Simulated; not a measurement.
Density of states of VSb2 (I4/mcm, a = 6.515 Å, b = 6.515 Å, c = 5.510 Å, α = 90.00°, β = 90.00°, γ = 90.00°), in states per eV and primitive cell, averaged over bins of 0.3 eV. Theory: DFT PBEsol, scalar-relativistic, plane waves, PAW.

Settings: cutoff 420 eV, Γ-centred mesh 8×8×8 on the computed 6-atom cell, Gaussian smearing of 0.10 eV; no spin polarisation.

The cell is relaxed at this level. The states (both spins) are summed by tetrahedra on a 12×12×12 mesh at the self-consistent density. Energies are bin centres; the table starts no lower than −8 eV and ends at 6 eV, or lower where the solved bands end.

It is a metal at this level.

```
E − E_F (eV) total V 3d Sb 5p Sb 5s V 4s
       -7.90   0.38  0.03   0.02   0.32  0.00
       -7.60   0.00  0.00   0.00   0.00  0.00
       -7.30   0.00  0.00   0.00   0.00  0.00
       -7.00   0.00  0.00   0.00   0.00  0.00
       -6.70   0.05  0.00   0.04   0.00  0.00
       -6.40   0.29  0.01   0.23   0.01  0.04
       -6.10   1.93  0.16   1.57   0.07  0.12
       -5.80   2.42  0.21   1.87   0.15  0.16
       -5.50   2.39  0.22   1.84   0.18  0.13
       -5.20   2.81  0.23   2.17   0.22  0.15
       -4.90   2.93  0.28   2.17   0.29  0.13
       -4.60   2.64  0.31   1.88   0.30  0.11
       -4.30   2.59  0.35   1.77   0.30  0.12
       -4.00   2.46  0.41   1.65   0.25  0.10
       -3.70   3.59  0.77   2.37   0.25  0.12
       -3.40   3.45  0.83   2.27   0.18  0.10
       -3.10   4.19  1.17   2.69   0.16  0.06
       -2.80   4.70  1.37   2.98   0.18  0.05
       -2.50   3.51  1.14   2.13   0.11  0.04
       -2.20   4.49  1.73   2.43   0.15  0.06
       -1.90   4.33  1.90   2.14   0.11  0.07
       -1.60   5.83  3.43   2.07   0.11  0.07
       -1.30   5.63  3.69   1.70   0.08  0.03
       -1.00   3.98  2.49   1.30   0.07  0.02
       -0.70   1.88  1.14   0.65   0.03  0.01
       -0.40   2.61  1.84   0.60   0.03  0.05
       -0.10   5.38  3.75   1.07   0.16  0.18
        0.20   4.51  3.25   0.80   0.19  0.10
        0.50   6.10  4.46   0.96   0.40  0.08
        0.80   7.49  6.01   0.81   0.40  0.07
        1.10   6.64  4.76   1.07   0.51  0.08
        1.40   6.48  3.96   1.57   0.59  0.10
        1.70   4.34  2.24   1.48   0.33  0.06
        2.00   4.83  2.19   1.94   0.33  0.10
        2.30   3.60  1.42   1.61   0.18  0.12
        2.60   5.11  1.80   2.55   0.17  0.15
        2.90   4.66  1.34   2.60   0.13  0.15
        3.20   4.47  1.19   2.65   0.08  0.14
        3.50   5.08  1.19   3.31   0.06  0.11
        3.80   3.88  0.81   2.59   0.04  0.12
        4.10   3.44  0.64   2.22   0.03  0.21
        4.40   2.67  0.43   1.54   0.04  0.33
        4.70   2.43  0.32   0.92   0.05  0.67
        5.00   1.79  0.17   0.45   0.05  0.62
        5.30   2.15  0.15   0.53   0.06  0.72
        5.60   2.53  0.15   0.57   0.07  0.80
```

The columns after the total are the main Löwdin projections on the occupied valence shells of the potentials; 1 other is left out. The rest of the total lies in those, in shells that are empty in the free atom, which aren't projected, and between the atoms.

Spin-orbit coupling is left out, which matters for the bands of heavy elements.

A ferromagnetic start lost its moments in a first run, so spin was left out; other magnetic orders weren't tried.

Timing: 3 timed runs behind this needed 1.5 s to 2.3 min of wall time each, on 1 to 4 threads of Arm Neoverse V1 (where recorded). Of these: PBEsol single point, 2.3 min on one thread. Launch command of the longest: `dft run input.yaml --threads 1 --pin off --max-ram 2560MiB --backend cpu --events-out ev --progress --plain --runs-dir out`. Some hosts were shared, and the program was a development build.
